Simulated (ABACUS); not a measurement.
# Pd2Au3 in ABACUS: a series of runs

Runs on Pd2Au3. Level: PBE. Tasks: single point.

Program: ABACUS 3.10.1. These are calculated values, not measurements. Logs are shortened: lines on timing, memory, paths and dates and some standing lists are left out, and cuts for length are marked.

### 1 The slab as given

The cell holds a slab with vacuum, 5 atoms: a = 2.852 Å, b = 2.852 Å, c = 24.224 Å, α = 90.00°, β = 90.00°, γ = 120.00°.

### 2 Single point, PBE

Input file INPUT:

```
INPUT_PARAMETERS
suffix              Pd2Au3
calculation         scf
basis_type          lcao
pseudo_dir          ./
orbital_dir         ./
symmetry            1
dft_functional      pbe
ecutwfc             100
pseudo_rcut         7
nspin               1
nbands              48
ks_solver           genelpa
smearing_method     fd
smearing_sigma      0.00367493
scf_thr             1e-06
scf_nmax            100
mixing_type         broyden
mixing_beta         0.3
cal_force           1
out_mul             1
mixing_ndim         12
efield_flag         1
dip_cor_flag        1
efield_dir          2
efield_pos_max      0.97
efield_pos_dec      0.06
efield_amp          0
```

Input file STRU:

```
ATOMIC_SPECIES
Au 196.9666 Au.upf
Pd 106.4200 Pd.upf

NUMERICAL_ORBITAL
Au_confined-atom_7au_2s1p1d.orb
Pd_confined-atom_7au_1s1p1d.orb

LATTICE_CONSTANT
1.8897261246

LATTICE_VECTORS
2.8524526758 0.0000000000 0.0000000000
-1.4262263379 2.4702964803 0.0000000000
0.0000000000 0.0000000000 24.2237280140

ATOMIC_POSITIONS
Direct

Au
0.0
3
0.6666666667 0.3333333333 0.3096137802 1 1 1
0.3333333333 0.6666666667 0.5000000000 1 1 1
0.0000000000 0.0000000000 0.6903862198 1 1 1

Pd
0.0
2
0.0000000000 0.0000000000 0.4048068901 1 1 1
0.6666666667 0.3333333333 0.5951931099 1 1 1
```

Input file KPT:

```
K_POINTS
0
Gamma
8 8 1 0 0 0
```

Potentials or basis: PseudoDojo NC SR 0.4.1 PBE standard, SZ LCAO (the cutoffs set its grid).

Launch:

```bash
> OMP_NUM_THREADS=1 mpirun -np 4 abacus > log
```

running log:

```text
ABACUS v3.10.1

               Atomic-orbital Based Ab-initio Computation at UStc

 ------------------------------------------------------------------------------------

 READING GENERAL INFORMATION
                           global_out_dir = OUT.Pd2Au3/
                           global_in_card = INPUT
                               pseudo_dir = ./
                              orbital_dir = ./
                                    DSIZE = 4
                                    GSIZE = 1

 READING UNITCELL INFORMATION
                                    ntype = 2
                  lattice constant (Bohr) = 1.88973
              lattice constant (Angstrom) = 1

 READING ATOM TYPE 1
                               atom label = Au
                      L=0, number of zeta = 2
                      L=1, number of zeta = 1
                      L=2, number of zeta = 1
             number of atom for this type = 3

 READING ATOM TYPE 2
                               atom label = Pd
                      L=0, number of zeta = 1
                      L=1, number of zeta = 1
                      L=2, number of zeta = 1
             number of atom for this type = 2

                        TOTAL ATOM NUMBER = 5
DIRECT COORDINATES
    atom                   x                   y                   z     mag                  vx                  vy                  vz
taud_Au1            0.6666666667        0.3333333333        0.3096137802  0.0000        0.0000000000        0.0000000000        0.0000000000
taud_Au2            0.3333333333        0.6666666667        0.5000000000  0.0000        0.0000000000        0.0000000000        0.0000000000
taud_Au3            0.0000000000        0.0000000000        0.6903862198  0.0000        0.0000000000        0.0000000000        0.0000000000
taud_Pd1            0.0000000000        0.0000000000        0.4048068901  0.0000        0.0000000000        0.0000000000        0.0000000000
taud_Pd2            0.6666666667        0.3333333333        0.5951931099  0.0000        0.0000000000        0.0000000000        0.0000000000

                          Volume (Bohr^3) = 1151.87
                             Volume (A^3) = 170.69

 Lattice vectors: (Cartesian coordinate: in unit of a_0)
             +2.85245                  +0                  +0
             -1.42623             +2.4703                  +0
                   +0                  +0            +24.2237
 Reciprocal vectors: (Cartesian coordinate: in unit of 2 pi/a_0)
            +0.350575           +0.202405                  -0
                   -0            +0.40481                  -0
                   +0                  -0          +0.0412818
 The esolver type has been set to : ksdft_lcao

                PAO radial cut off (Bohr) = 7

 Read in pseudopotential file is Au.upf
                     pseudopotential type = NC
          exchange-correlation functional = PBE
                 nonlocal core correction = 1
                        valence electrons = 19
                                     lmax = 3
                           number of zeta = 4
                     number of projectors = 7
                           L of projector = 0
                           L of projector = 0
                           L of projector = 1
                           L of projector = 1
                           L of projector = 2
                           L of projector = 2
                           L of projector = 3
                PAO radial cut off (Bohr) = 7

 Read in pseudopotential file is Pd.upf
                     pseudopotential type = NC
          exchange-correlation functional = PBE
                 nonlocal core correction = 1
                        valence electrons = 18
                                     lmax = 2
                           number of zeta = 3
                     number of projectors = 6
                           L of projector = 0
                           L of projector = 0
                           L of projector = 1
                           L of projector = 1
                           L of projector = 2
                           L of projector = 2
     initial pseudo atomic orbital number = 48

 SETUP THE ELECTRONS NUMBER
            electron number of element Au = 19
      total electron number of element Au = 57
            electron number of element Pd = 18
      total electron number of element Pd = 36
            AUTOSET number of electrons:  = 93
                           occupied bands = 47
                                   NLOCAL = 48
                                   NBANDS = 48
                                   NBANDS = 48
                                   NLOCAL = 48

%%%%%%%%%%%%%%%%%%%%%%%%%%%%%%%%%%%%%%%%%%%%%%%%%%%%%%%%%%%%%%%%%%%%%%%%%%%%%%%%%%%%%%%%%%%%%%%%%%%%%%%%%%
 Warning: the number of valence electrons in pseudopotential > 11 for Au: [Xe] 4f14 5d10 6s1
 Warning: the number of valence electrons in pseudopotential > 10 for Pd: [Kr] 4d10
 Pseudopotentials with additional electrons can yield (more) accurate outcomes, but may be less efficient.
 If you're confident that your chosen pseudopotential is appropriate, you can safely ignore this warning.
%%%%%%%%%%%%%%%%%%%%%%%%%%%%%%%%%%%%%%%%%%%%%%%%%%%%%%%%%%%%%%%%%%%%%%%%%%%%%%%%%%%%%%%%%%%%%%%%%%%%%%%%%%

 SETUP THE PLANE WAVE BASIS
 energy cutoff for charge/potential (unit:Ry) = 400
            fft grid for charge/potential = [ 36, 36, 300 ]
                        fft grid division = [ 4, 4, 3 ]
        big fft grid for charge/potential = [ 9, 9, 100 ]
                                     nbxx = 2025
                                     nrxx = 97200

 SETUP PLANE WAVES FOR CHARGE/POTENTIAL
                    number of plane waves = 155535
                         number of sticks = 805

 PARALLEL PW FOR CHARGE/POTENTIAL
     PROC   COLUMNS(POT)             PW
        1            201          38885
        2            201          38875
        3            201          38877
        4            202          38898
 --------------- sum -------------------
        4            805         155535
                            number of |g| = 7078
                                  max |g| = 36.1757
                                  min |g| = 0.163871

----------- Double Check Mixing Parameters Begin ------------
mixing_type: broyden
mixing_beta: 0.3
mixing_gg0: 1
mixing_gg0_min: 0.1
mixing_ndim: 12
----------- Double Check Mixing Parameters End ------------

 SETUP K-POINTS
                                    nspin = 1
                   Input type of k points = Monkhorst-Pack(Gamma)
                                   nkstot = 64
                               nkstot_ibz = 34
K-POINTS REDUCTION ACCORDING TO SYMMETRY
     IBZ    DIRECT_X    DIRECT_Y    DIRECT_Z  WEIGHT  ibz2bz
       1  0.00000000  0.00000000  0.00000000  0.0156       0
       2  0.12500000  0.00000000  0.00000000  0.0312       1
       3  0.25000000  0.00000000  0.00000000  0.0312       2
       4  0.37500000  0.00000000  0.00000000  0.0312       3
       5  0.50000000  0.00000000  0.00000000  0.0156       4
       6  0.00000000  0.12500000  0.00000000  0.0312       8
[... 22 lines left out ...]
      29 -0.12500000  0.37500000  0.00000000  0.0312      31
      30  0.00000000  0.50000000  0.00000000  0.0156      32
[... 4 further k points ...]

                               nkstot now = 34
[... K-POINTS DIRECT COORDINATES: 34 rows ...]

           k-point number in this process = 34
       minimum distributed K point number = 34

[... K-POINTS CARTESIAN COORDINATES: 34 rows ...]

[... K-POINTS DIRECT COORDINATES: 34 rows ...]

 SETUP PLANE WAVES FOR WAVE FUNCTIONS
     energy cutoff for wavefunc (unit:Ry) = 100
              fft grid for wave functions = [ 36, 36, 300 ]
                    number of plane waves = 27235
                         number of sticks = 253

 PARALLEL PW FOR WAVE FUNCTIONS
     PROC   COLUMNS(POT)             PW
        1             63           6799
        2             63           6811
        3             63           6801
        4             64           6824
 --------------- sum -------------------
        4            253          27235

 SET NONLOCAL PSEUDOPOTENTIAL PROJECTORS
 SET NONLOCAL PSEUDOPOTENTIAL PROJECTORS
 max number of nonlocal projetors among all species is 7

 -------------------------------------------
 SELF-CONSISTENT
 -------------------------------------------

 SETUP SEARCHING RADIUS FOR PROGRAM TO SEARCH ADJACENT ATOMS
                  longest orb rcut (Bohr) = 7
   longest nonlocal projector rcut (Bohr) = 1.62
                     search radius (Bohr) = 17.2
              searching radius is (Bohr)) = 17.2
         searching radius unit is (Bohr)) = 1.89
                         PeriodicBoundary = 1
                        Radius(unit:lat0) = 9.12
                                   glayer = [ 5, 5, 2 ]
                             glayer_minus = [ 4, 4, 1 ]

Find the coordinate range of the input atom(unit:lat0).
                                  min_tau = [ -17.1, -9.88, -16.7 ]
                                  max_tau = [ 18.5, 11.5, 40.9 ]
                                BoxNumber = [ 9, 9, 3 ]

 SETUP EXTENDED REAL SPACE GRID FOR GRID INTEGRATION
                          real space grid = [ 36, 36, 300 ]
                 big cell numbers in grid = [ 9, 9, 100 ]
             meshcell numbers in big cell = [ 4, 4, 3 ]
                        extended fft grid = [ 14, 14, 16 ]
                dimension of extened grid = [ 38, 38, 133 ]
                            UnitCellTotal = 75
              Atom number in sub-FFT-grid = 1
    Local orbitals number in sub-FFT-grid = 10
                                ParaV.nnr = 8174
                                 init_chg = atomic

 Adding external electric field:
         Computed dipole along efield_dir = 2
                   Elec. dipole (Ry a.u.) = -3.83708e-09
                     Ion dipole (Ry a.u.) = 0
                   Total dipole (Ry a.u.) = 3.83708e-09
                 Potential amplitute (Ry) = -3.30217e-07
                      Total length (Bohr) = 43.0296
[... 334 lines left out ...]
 Density error is 6.66549340618e-07
----------------------------------------------------------
     Energy           Rydberg                 eV
----------------------------------------------------------
 E_KohnSham     -1430.3271481311     -19460.5992186726
 E_KS(sigma->0) -1430.3264386299     -19460.5895654133
 E_Harris       -1430.3292140627     -19460.6273271142
 E_band         -149.6336236017      -2035.8698933702
 E_one_elec     -9617.6694321771     -130855.1057580327
 E_Hartree      4826.3326344354      65665.6242716724
 E_xc           -242.8855338301      -3304.6272218615
 E_Ewald        3603.8966024430      49033.5287960656
 E_entropy(-TS) -0.0014190024        -0.0193065187
 E_descf        0.0000000000         0.0000000000
 E_exx          0.0000000000         0.0000000000
 E_efield       0.0000000002         0.0000000023
 E_Fermi        0.5423890035         7.3795809807
----------------------------------------------------------

 charge density convergence is achieved
 final etot is -19460.599219 eV
 EFERMI = 7.3795809807 eV

 STATE ENERGY(eV) AND OCCUPATIONS    NSPIN == 1
 1/34 kpoint (Cartesian) = 0.0000 0.0000 0.0000 (4867 pws)
       1       -96.9605      0.0312500
       2       -96.8090      0.0312500
       3       -96.8090      0.0312500
       4       -75.5951      0.0312500
       5       -75.5949      0.0312500
       6       -48.5651      0.0312500
[... 290 lines left out ...]
      47        6.42244      0.0625000
      48        6.73607      0.0624998

[... levels at 28 further k points ...]

 correction force for each atom along direction 1 is -3.35609e-14
 correction force for each atom along direction 2 is -1.66258e-14
 correction force for each atom along direction 3 is 0.000221623
Atomic forces are not shifted if gate_flag or efield_flag == true!
------------------------------------------------------------------------------------------
 TOTAL-FORCE (eV/Angstrom)
------------------------------------------------------------------------------------------
                       Au1         0.0000000000         0.0000000000        -1.0853967977
                       Au2         0.0000000000         0.0000000000         0.0103215400
                       Au3         0.0000000000         0.0000000000         1.0914679038
                       Pd1         0.0000000000         0.0000000000         0.2376589072
                       Pd2         0.0000000000         0.0000000000        -0.2255607581
------------------------------------------------------------------------------------------

 --------------------------------------------
 !FINAL_ETOT_IS -19460.59921867264 eV
 --------------------------------------------
```

Wall time 9.8 s (4 MPI ranks of Intel Xeon 6975P-C (Granite Rapids), shared host); peak memory 0.52 GiB.

These settings aren't checked as converged: the numbers below hold their error.

What came out:

```
Free energy            : -19460.5992 eV
Largest force          : 1.091 eV/Å
Band gap on the k mesh : none (metal or under the smearing width)
Mulliken charges       : Au -0.10, -0.23; Pd +0.21 e
```

Caveat: the atomic orbitals were generated for these runs and aren't a published set; Mulliken charges move with the basis; the basis of atomic orbitals isn't converged, which shifts pressures, moduli and gaps.

### 3 Single point, PBE

INPUT: that of step 2 with these lines changed.

```diff
@@ -11,3 +11,3 @@
 nspin               1
-nbands              48
+nbands              57
 ks_solver           genelpa
```

STRU: that of step 2 with these lines changed.

```diff
@@ -5,4 +5,4 @@
 NUMERICAL_ORBITAL
-Au_confined-atom_7au_2s1p1d.orb
-Pd_confined-atom_7au_1s1p1d.orb
+Au_confined-atom_7au_3s2p2d1f.orb
+Pd_confined-atom_7au_3s2p2d1f.orb
```

KPT is that of step 2.

Potentials or basis: PseudoDojo NC SR 0.4.1 PBE standard, DZP LCAO (the cutoffs set its grid).

Launch:

```bash
> OMP_NUM_THREADS=1 mpirun -np 4 abacus > log
```

Wall time 33 s (4 MPI ranks of Intel Xeon 6975P-C (Granite Rapids), shared host); peak memory 0.76 GiB.

The run converged. Its results:

* Free energy: -19470.8947 eV
* Largest force: 0.204 eV/Å
* Band gap on the k mesh: none (metal or under the smearing width)
* Mulliken charges: Au -0.00, -0.11; Pd +0.06 e

Forces on the atoms (eV/Å):
```
Au   0.000  0.000 -0.204
Au   0.000  0.000  0.002
Au   0.000  0.000  0.201
Pd   0.000  0.000  0.106
Pd   0.000  0.000 -0.105
```

Levels at points of the mesh, in eV from the Fermi level:
| k point | band 43 | band 44 | band 45 | band 46 | band 47 | band 48 | band 49 | band 50 | band 51 | band 52 |
| --- | --- | --- | --- | --- | --- | --- | --- | --- | --- | --- |
| (0.00, 0.00, 0.00) | -1.70 | -1.54 | -1.54 | -0.61 | -0.61 | -0.33 | -0.33 | 0.21 | 1.57 | 7.28 |
| (0.50, 0.00, 0.00) | -0.38 | 0.20 | 0.21 | 1.23 | 2.06 | 2.67 | 2.78 | 3.44 | 4.59 | 5.77 |
| (0.00, 0.50, 0.00) | -0.38 | 0.20 | 0.21 | 1.23 | 2.06 | 2.67 | 2.78 | 3.44 | 4.59 | 5.77 |
| (0.50, 0.50, 0.00) | -0.38 | 0.20 | 0.21 | 1.23 | 2.06 | 2.67 | 2.78 | 3.44 | 4.59 | 5.77 |

Caveat: the atomic orbitals were generated for these runs and aren't a published set; Mulliken charges move with the basis; the basis of atomic orbitals isn't converged, which shifts pressures, moduli and gaps. The run has no spin-orbit coupling, so splittings on Au are missing.

### 4 Single point, PBE

INPUT is that of step 3.

STRU: that of step 3 with these lines changed.

```diff
@@ -5,4 +5,4 @@
 NUMERICAL_ORBITAL
-Au_confined-atom_7au_3s2p2d1f.orb
-Pd_confined-atom_7au_3s2p2d1f.orb
+Au_confined-atom_7au_4s3p3d1f.orb
+Pd_confined-atom_7au_4s3p3d1f.orb
```

KPT is that of step 3.

Potentials or basis: PseudoDojo NC SR 0.4.1 PBE standard, TZDP LCAO (the cutoffs set its grid).

Launch:

```bash
> OMP_NUM_THREADS=1 mpirun -np 4 abacus > log
```

Wall time 51 s (4 MPI ranks of Intel Xeon 6975P-C (Granite Rapids), shared host); peak memory 0.8 GiB.

The run converged. Its results:

* Free energy: -19471.2952 eV
* Largest force: 0.233 eV/Å
* Band gap on the k mesh: none (metal or under the smearing width)
* Mulliken charges: Au -0.09, -0.11; Pd +0.14 e

Forces in eV/Å, atoms in the order of the input:
```
Au   0.000  0.000 -0.233
Au   0.000  0.000 -0.021
Au   0.000  0.000  0.228
Pd   0.000  0.000  0.084
Pd   0.000  0.000 -0.108
```

Levels at points of the mesh, in eV from the Fermi level:
```
           k point  band 44  band 45  band 46  band 47  band 48  band 49  band 50  band 51
(0.00, 0.00, 0.00)    -1.54    -1.54    -0.60    -0.60    -0.32    -0.32     0.11     1.00
(0.50, 0.00, 0.00)     0.20     0.22     0.83     1.89     2.57     2.57     2.74     4.55
(0.00, 0.50, 0.00)     0.20     0.22     0.83     1.89     2.57     2.57     2.74     4.55
(0.50, 0.50, 0.00)     0.20     0.22     0.83     1.89     2.57     2.57     2.74     4.55
```

Caveat: the atomic orbitals were generated for these runs and aren't a published set; Mulliken charges move with the basis; the basis of atomic orbitals isn't converged, which shifts pressures, moduli and gaps. The run has no spin-orbit coupling, so splittings on Au are missing.

### 5 Single point, PBE

Input file INPUT:

```
INPUT_PARAMETERS
suffix              Pd2Au3
calculation         scf
basis_type          pw
pseudo_dir          ./
symmetry            1
dft_functional      pbe
ecutwfc             82
pseudo_rcut         7
nspin               1
nbands              57
ks_solver           dav
smearing_method     fd
smearing_sigma      0.00367493
scf_thr             1e-08
scf_nmax            100
mixing_type         broyden
mixing_beta         0.3
cal_force           1
mixing_ndim         12
efield_flag         1
dip_cor_flag        1
efield_dir          2
efield_pos_max      0.97
efield_pos_dec      0.06
efield_amp          0
kpar                4
```

STRU: that of step 4 with these lines changed.

```diff
@@ -3,6 +3,2 @@
 Pd 106.4200 Pd.upf
-
-NUMERICAL_ORBITAL
-Au_confined-atom_7au_4s3p3d1f.orb
-Pd_confined-atom_7au_4s3p3d1f.orb
```

KPT is that of step 4.

Potentials or basis: PseudoDojo NC SR 0.4.1 PBE standard, plane waves.

Launch:

```bash
> OMP_NUM_THREADS=1 mpirun -np 4 abacus > log
```

It took 2.4 min on 4 MPI ranks of Intel Xeon 6975P-C (Granite Rapids), shared host; peak memory 1.8 GiB.

It converged, with:

```yaml
Free_energy: -19471.5266 eV
Largest_force: 0.226 eV/Å
Band_gap_on_the_k_mesh: none (metal or under the smearing width)
```

Forces on the atoms (eV/Å):
```
Au   0.000  0.000 -0.226
Au   0.000  0.000 -0.017
Au   0.000  0.000  0.221
Pd   0.000  0.000  0.068
Pd   0.000  0.000 -0.092
```

Levels at points of the mesh, in eV from the Fermi level:
```tsv
k point	band 44	band 45	band 46	band 47	band 48	band 49	band 50	band 51
(0.00, 0.00, 0.00)	-1.53	-1.53	-0.60	-0.60	-0.32	-0.32	0.02	0.87
(0.50, 0.00, 0.00)	0.20	0.22	0.82	1.88	2.56	2.56	2.73	4.55
(0.00, 0.50, 0.00)	0.20	0.22	0.82	1.88	2.56	2.56	2.73	4.55
(0.50, 0.50, 0.00)	0.20	0.22	0.82	1.88	2.56	2.56	2.73	4.55
```

### 6 Summary

```csv
potentials or basis,cutoff (eV),SCF threshold on the density,eigensolver,gap on the mesh (eV),largest force (eV/Å)
"PseudoDojo NC SR 0.4.1 PBE standard, DZP LCAO (the cutoffs set its grid)",1361,1e-06,genelpa,none,0.20
"PseudoDojo NC SR 0.4.1 PBE standard, TZDP LCAO (the cutoffs set its grid)",1361,1e-06,genelpa,none,0.23
"PseudoDojo NC SR 0.4.1 PBE standard, plane waves",1116,1e-08,dav,none,0.23
```

Alike in all rows: task single point; level PBE; no spin polarisation; cell as given; k mesh 8 × 8 × 1; smearing fermi-dirac 0.05 eV.

Caveats: the atomic orbitals were generated for these runs and aren't a published set (some runs); the basis of atomic orbitals isn't converged, which shifts pressures, moduli and gaps (some runs).

Absolute energies hang on the potentials; compare differences alone.
